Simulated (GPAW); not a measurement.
**ZrOs in GPAW: convergence with k mesh**

ZrOs:

```xyz
2
Lattice="3.2630 0.0000 0.0000 0.0000 3.2630 0.0000 0.0000 0.0000 3.2630" Properties=species:S:1:pos:R:3 pbc="T T T"
Os    0.0000    0.0000    0.0000
Zr    1.6315    1.6315    1.6315
```

```yaml
Program: GPAW 26.7.0
Task: convergence study
Functional: r2SCAN
Potentials_or_basis: GPAW PAW data sets (gpaw-data 1.2.1)
Cutoff: 600 eV
Basis: pw
k_mesh: 2 × 2 × 2
Occupations: fermi-dirac, width 0.05 eV
Spin: no spin polarisation
```

These are the settings of the first run; the series varies k mesh, with any setting tied to it.

Hardware: 1 thread of Arm Neoverse V2, on a shared host.

Task: The values tried are 2 × 2 × 2, 3 × 3 × 3, 4 × 4 × 4, 5 × 5 × 5, 6 × 6 × 6, 7 × 7 × 7, 9 × 9 × 9, 11 × 11 × 11, loosest first. From which on does the gap on the mesh stay within 0.01 eV of the tightest run that finished?

Result: From 4 × 4 × 4 on.

```
      k mesh  energy less the tightest run, at zero smearing (meV/atom)  pressure (GPa)  gap on the mesh (eV)  SCF cycles  CPU time (s)  peak memory (GiB)
   2 × 2 × 2                                                    1212.62            4.01                 0.000          22            13               0.34
   3 × 3 × 3                                                    -131.37            1.96                 0.906          14           8.8               0.34
   4 × 4 × 4                                                      78.66            3.17                 0.000          13            15               0.34
   5 × 5 × 5                                                     -21.84            1.98                 0.000          12            14               0.34
   6 × 6 × 6                                                      27.11            2.79                 0.000          13            25               0.35
   7 × 7 × 7                                                      -3.89            2.70                 0.000          14            27               0.35
   9 × 9 × 9                                                       2.24            2.24                 0.000          14            45               0.36
11 × 11 × 11                                                       0.00            2.14                 0.000          13            65               0.37
```

Against the tightest run, the pressure stays within 0.1 GPa from 9 × 9 × 9 on. Not settled before the last step: the energy (to 1 meV/atom). Meshes of other sizes hit other points, so gaps and Fermi surfaces needn't settle smoothly. The tightest run that finished is the yardstick and may itself not be fully converged.

Caveat, for the tightest run too: the PAW data sets were made with another functional, which shifts forces and pressure a little. Spin-orbit coupling is left out, which matters for the levels of Os.
